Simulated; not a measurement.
# SnO: enthalpy against pressure

SnO, P4/nmm, a = 3.805 Å, c = 4.753 Å. The program: PBEsol, PAW, 420 eV, Γ-centred 12×12×10 mesh on 4 atoms, Gaussian smearing 0.10 eV; no spin polarisation. Cell and atoms are relaxed at each pressure, and no other structure is tried, so the rows at high pressure may lie past a change of phase. y is the enthalpy over the state at zero pressure; there V0 = 17.208 Å³/atom. The pressures are the targets, met within 0.03 GPa.

```tsv
P (GPa)	y (eV/atom)
-1.0	-0.1093
0.0	0.0000
1.0	0.1059
4.0	0.4093
12.0	1.1559
25.0	2.2618
50.0	?
90.0	6.9363
```

Task: Fit y = c1 P + c2 P² + c3 P³ to the other rows, say what c1 and c2 mean, and predict the missing value.

Result: Least squares on the rows shown. y = 0.10353 P − 0.00061223 P² + 3.5365×10⁻⁶ P³. Since dH/dP = V, c1 is V0: 0.10353 eV/GPa × 160.2 = 16.586 Å³ against 17.208; c2 = −V0/(2B0) gives B0 = 85 GPa, where a Birch–Murnaghan fit to the volumes of the same runs (not shown) gives 33 GPa. The volume falls by 39 % over the range, most steeply at the start, which a cubic can't follow: here c1 isn't V0 and c2 doesn't give B0. Above P = −c2/(3 c3) = 58 GPa the cubic's slope, the volume, would rise with pressure, so the form fails there. At P = 50.0 the fit asked for gives 4.0880 eV/atom. The run gave 4.1806 eV/atom, so the fit is 0.0926 eV/atom too low, 1.3 % of the span of the series, against an rms of 0.0036 eV/atom on the fitted rows. With a term in P⁴ added, a fit to the same known rows predicts 4.3924 eV/atom, which misses by about as much or more on the other side: the known rows don't fix the higher terms.

The mesh isn't the same in all rows (12×12×10, 12×12×12).

Timing: 9 of the runs behind this (inputs of 4 atoms) took 24 s to 2.6 min of wall time each (median 2.1 min), on one thread of Arm Neoverse V1 or Arm Neoverse V2. For example: PBEsol cell relaxation, 37 s. Launch command: `dft run input.yaml --threads 1 --pin off --max-ram 2560MiB --backend cpu --events-out ev --progress --plain --runs-dir out`. The hosts were shared, and the program was a development build.
